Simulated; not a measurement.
# In2SbAs: the effect of functional

Crystal: In2SbAs.

```
CELL_PARAMETERS angstrom
2.26983 1.31049 7.40137
-2.26983 1.31049 7.40137
0.00000 -2.62098 7.40137
ATOMIC_POSITIONS crystal
Sb 0.62469 0.62469 0.62469
In 0.49513 0.49513 0.49513
In 0.00491 0.00491 0.00491
As 0.12526 0.12526 0.12526
```

The cell comes from a database or a generator and needn't be the stable form of this composition.

Alike in all runs:

```yaml
Program: an electronic-structure code
Task: band structure
Potentials_or_basis: all-electron LAPW, scalar-relativistic
Cutoff: 247 eV
Basis_error_allowed: 0.002 eV/atom
k_mesh: 7 × 7 × 7
Occupations: fermi-dirac, width 0.05 eV
Spin: no spin polarisation
```

Problem. One run gave: pressure -1.7 GPa; largest force 0.04 eV/Å. Which functional did it use?
A. r2SCAN
B. PBEsol
C. LDA

Solution. A.

| functional | pressure (GPa) | largest force (eV/Å) |
| --- | --- | --- |
| PBEsol | -2.2 | 0.03 |
| LDA | -3.5 | 0.03 |
| r2SCAN | -1.7 | 0.04 |

Not every run made on this cell is shown here.

Wall times with 4 atoms in the input: PBEsol band structure, 1.7 min; LDA band structure, 1.7 min; r2SCAN band structure, 1.9 min. They ran on 2 threads of AMD EPYC 7R43 (Zen 3). Each time covers all that its run computed. The hosts were shared, so the times are rough. The program was a development build.
